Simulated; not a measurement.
KNaCl2 (R-3m) from a database of computed structures was relaxed with 3 functionals in a plane-wave code, cell and atoms free, the symmetry of the start kept (meshes: PBE 6×6×6, r2SCAN 6×6×6, PBEsol 6×6×6). No spin polarisation and no zero-point or thermal motion.

The PBEsol result:
```yaml
crystal:
  lattice:
    - [2.08634, 1.20455, 6.89167]
    - [-2.08634, 1.20455, 6.89167]
    - [0.00000, -2.40910, 6.89167]
  atoms:
    - { symbol: K, position: [0.50000, 0.50000, 0.50000] }
    - { symbol: Na, position: [0.00000, 0.00000, 0.00000] }
    - { symbol: Cl, position: [0.74120, 0.74120, 0.74120] }
    - { symbol: Cl, position: [0.25880, 0.25880, 0.25880] }
```

The symmetry is R-3m (No. 166, trigonal); conventional cell a = 4.173 Å, c = 20.675 Å, 25.98 Å³ an atom. K is surrounded by 6 Cl at 3.07 Å; Na is surrounded by 6 Cl at 2.86 Å; Cl is surrounded by 3 Na at 2.86 Å and 3 K at 3.07 Å.

(1) Order the functionals by the relaxed volume, smallest first.
A. r2SCAN
B. PBE
C. PBEsol

(2) How does the cell change with r2SCAN?

(3) How does the cell change with PBE?

(4) Held at the r2SCAN cell, what mean stress does PBE find, and does its sign point to its own minimum?

Results:

(1) C (25.98 Å³/atom), A (26.35 Å³/atom), B (27.54 Å³/atom).

(2) a = 4.187 Å, c = 20.833 Å; the volume differs by +1.4 % from PBEsol's. Around K lie 6 Cl at 3.09 Å; around Na lie 6 Cl at 2.87 Å; around Cl lie 3 Na at 2.87 Å and 3 K at 3.09 Å.

(3) a = 4.254 Å, c = 21.092 Å; the volume differs by +6.0 % from PBEsol's. K is surrounded by 6 Cl at 3.13 Å; Na is surrounded by 6 Cl at 2.92 Å; Cl is surrounded by 3 Na at 2.92 Å and 3 K at 3.13 Å.

(4) Yes. PBE +0.93 GPa, and its relaxed volume is +4.5 % from r2SCAN's. Compression counts positive, so a positive stress asks for a larger cell.

Wall time of the runs with 4 atoms in the input: PBE band structure, 4.4 s; PBEsol relaxation, 8.1 s; PBE relaxation, 8.9 s; r2SCAN relaxation, 25 s. They ran on 2 threads of Arm Neoverse V2. Launch command: `dft run input.yaml --threads 2 --pin off --max-ram 2211MiB --backend cpu --events-out ev --progress --plain --runs-dir out`. This isn't a like-for-like benchmark. The hosts were shared, so the times are rough. The program was a development build.
